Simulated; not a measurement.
**Ba2PdO3: the band gap up the ladder of functionals**

An exercise on one series of results from a longer session: the logs are not shown, and one member is left open.

The runs shown are made with an electronic-structure code. PAW datasets, plane waves. Computed at 0 K without zero-point motion; spin polarisation is off.

## The cell

The cell was relaxed beforehand with r2SCAN.

It is orthorhombic, Immm (No. 71); a = 3.848 Å, b = 4.101 Å, c = 13.308 Å in the conventional setting, 17.51 Å³ an atom. Near Ba stand 7 O at 2.66–2.81 Å; near Pd stand 4 O at 2.05–2.06 Å; near O stand 2 Pd at 2.05 Å and 4 Ba at 2.73 Å; near O stand 1 Pd at 2.06 Å and 5 Ba at 2.66–2.81 Å.

Coordinates:

```
CELL_PARAMETERS angstrom
-1.92423 2.05074 6.65416
1.92423 -2.05074 6.65416
1.92423 2.05074 -6.65416
ATOMIC_POSITIONS crystal
Ba 0.64540 0.64540 0.00000
Ba 0.35460 0.35460 0.00000
Pd 0.00000 0.00000 0.00000
O 0.50000 0.00000 0.50000
O 0.84537 0.84537 0.00000
O 0.15463 0.15463 0.00000
```

Set-up of the first run:

The input, input.yaml:

```yaml
crystal:
  lattice:
    - [-1.9242335808, 2.0507423648, 6.6541570342]
    - [1.9242335808, -2.0507423648, 6.6541570342]
    - [1.9242335808, 2.0507423648, -6.6541570342]
  atoms:
    - { symbol: Ba, position: [0.6454030834, 0.6454030834, 0.0] }
    - { symbol: Ba, position: [0.3545969166, 0.3545969166, 0.0] }
    - { symbol: Pd, position: [0.0, 0.0, 0.0] }
    - { symbol: O, position: [0.5, 0.0, 0.5] }
    - { symbol: O, position: [0.8453690459, 0.8453690459, 0.0] }
    - { symbol: O, position: [0.1546309541, 0.1546309541, 0.0] }
kpoints:
  mp_grid: { grid: [10, 10, 10] }
  band_path:
    path:
      - [[0.0, 0.0, 0.0], [0.5, 0.5, -0.5], [0.2709059302026, 0.7290940697974, -0.2709059302026]]
      - [[-0.2709059302026, 0.2709059302026, 0.2709059302026], [0.0, 0.0, 0.0], [0.2737452159565, -0.2737452159565, 0.2737452159565]]
      - [[0.7262547840435, 0.2737452159565, -0.2737452159565], [0.5, 0.5, -0.5]]
      - [[0.0, 0.0, 0.0], [2.844036989226e-17, 0.5, -2.844036989226e-17], [0.25, 0.25, 0.25], [0.5, -6.89912656845e-18, 6.89912656845e-18], [0.0, 0.0, 0.0], [-3.476776275499e-17, 3.476776275499e-17, 0.5], [0.25, 0.25, 0.25]]
    npoints: 10
hamiltonian:
  xc: pbe
scf:
  occupations: { method: fermi_dirac, width: 0.02 }
  n_extra_bands: 5
output:
  forces: true
  stress: true
  eigenvalues: true
  write_density: true
  write_potential: true
  elf: true
  volumetric_format: npy
```

Started as:

```bash
> dft run input.yaml --threads 2 --pin off --max-ram 29491MiB --backend cpu --events-out ev --progress --plain --runs-dir out
```

Among the steps run: Band structure with PBE; Single point with r2SCAN; Single point with HSE06; PBE+SOC; PBE0; Single point with LDA.

One table of the session follows, with a row left open; its other results are not shown here.

```
  level  gap (eV)
    PBE     -0.07
 r2SCAN      0.29
  HSE06         ?
PBE+SOC     -0.05
    LDA     -0.17
```

**Question.** Estimate the row for HSE06.

As computed: gap (eV): 1.68. In the column «gap (eV)» it is the highest.

Meshes: PBE 10×10×10, r2SCAN 10×10×10, HSE06 6×6×6, PBE+SOC 10×10×10, LDA 10×10×10

In words: PBE finds no gap, while r2SCAN, HSE06 open one of up to 1.68 eV: the level of theory decides whether this is called a metal.

To keep in mind: Warnings in the runs' records: stress exchange threshold loose, stress scf threshold loose, metallic semilocal start.

Time and hardware: 6 timed runs behind this (inputs of 6 atoms) took 21 s to 4 min of wall time each (median 41 s), on 2 threads of AMD EPYC 7R13 (Zen 3), plus one NVIDIA H100 GPU for 3 of the runs. Of these: LDA single point, 21 s on 2 threads; PBE band structure, 26 s on 2 threads; r2SCAN single point, 42 s on 2 threads; HSE06 single point, 2.8 min on one NVIDIA H100 GPU, with 2 threads; PBE0 single point, 4 min on one NVIDIA H100 GPU, with 2 threads. This isn't a like-for-like benchmark. The hosts were shared, and the program was a development build.
